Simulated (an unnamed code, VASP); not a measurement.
Two plane-wave programs on MgZnO2

INCAR

```
SYSTEM = MgZnO2
ALGO = Normal ; EDIFF = 1E-7
ENCUT = 520 ; GGA = PE
ISIF = 2 ; ISMEAR = -1
LASPH = .TRUE. ; LCHARG = .FALSE.
LREAL = .FALSE. ; LWAVE = .FALSE.
NBANDS = 21 ; NELM = 100
PREC = Accurate ; SIGMA = 0.05
```

File KPOINTS:

```
k-points
0
G
  9 9 5
  0 0 0
```

Contents of POSCAR:

```
MgZnO2
1.0
    3.3705353434      0.0000000000      0.0000000000
   -1.6852676716      2.9189692317      0.0000000000
    0.0000000000      0.0000000000      5.3112651533
Zn Mg O
1 1 2
Direct
    0.6666666667      0.3333333333      0.0031840000
    0.3333333333      0.6666666667      0.4967400000
    0.6666666667      0.3333333333      0.3893440000
    0.3333333333      0.6666666667      0.8827320000
```

The input input.yaml:

```yaml
crystal:
  lattice:
    - [3.3705353434, 0.0, 0.0]
    - [-1.6852676716, 2.9189692317, 0.0]
    - [0.0, 0.0, 5.3112651533]
  atoms:
    - { symbol: Zn, position: [0.6666666667, 0.3333333333, 0.003184] }
    - { symbol: Mg, position: [0.3333333333, 0.6666666667, 0.49674] }
    - { symbol: O, position: [0.6666666667, 0.3333333333, 0.389344] }
    - { symbol: O, position: [0.3333333333, 0.6666666667, 0.882732] }
hamiltonian:
  xc: pbe
  pseudopotentials: { kind: paw }
kpoints:
  mp_grid: { grid: [9, 9, 5] }
scf:
  occupations: { method: fermi_dirac, width: 0.05 }
output:
  forces: true
  stress: true
  eigenvalues: true
```

Change from the starting cell: volume scaled by 1.06.

Alike in both runs: task single point; functional PBE; k mesh 9 × 9 × 5; occupations fermi-dirac, width 0.05 eV; no spin polarisation.

|  | VASP | unnamed code |
| --- | --- | --- |
| version | VASP 6.6.1 | unnamed code |
| potentials or method | VASP PAW PBE potentials, release 64 (Zn, Mg, O) | unnamed-code PAW |
| plane-wave cutoff (eV) | 520 | 420 |
| valence electrons in the cell | 26 | 34 |

```csv
,VASP,unnamed code,unnamed code less VASP
gap on the k mesh at the Fermi level (eV),1.57,1.58,+0.017
least direct gap on the mesh (eV),1.57,1.58,+0.017
pressure (GPa),-6.7,-6.8,-0.13
largest component of the traceless stress (GPa),0.26,0.25,-0.012
rms of the force components (eV/Å),0.020,0.029,+0.0089
```

Atom by atom the forces differ by 0.023 eV/Å (rms over components). With one functional, cell and mesh, what is left measures potentials, basis and numerics. The two sets of potentials don't hold the same shells in valence.

Caveats: odd divisions of the mesh miss points on the zone boundary, where band edges often lie, so the gap on the mesh can be too wide (unnamed code); the pressure holds a Pulay correction of +0.5 GPa for the finite cutoff (unnamed code).

Run times:

- unnamed code: 1.4 s of wall time on 2 threads of an Intel Xeon 6975P-C (Granite Rapids), started by `dft run input.yaml --threads 2 --pin off --max-ram 5120MiB --backend cpu --events-out ev --progress --plain --runs-dir out`.

Each time is that of a single run on a host shared with other jobs, which can slow it. A run may also have computed things that aren't shown. The unnamed code was a development build. These times show the scale of the cost.
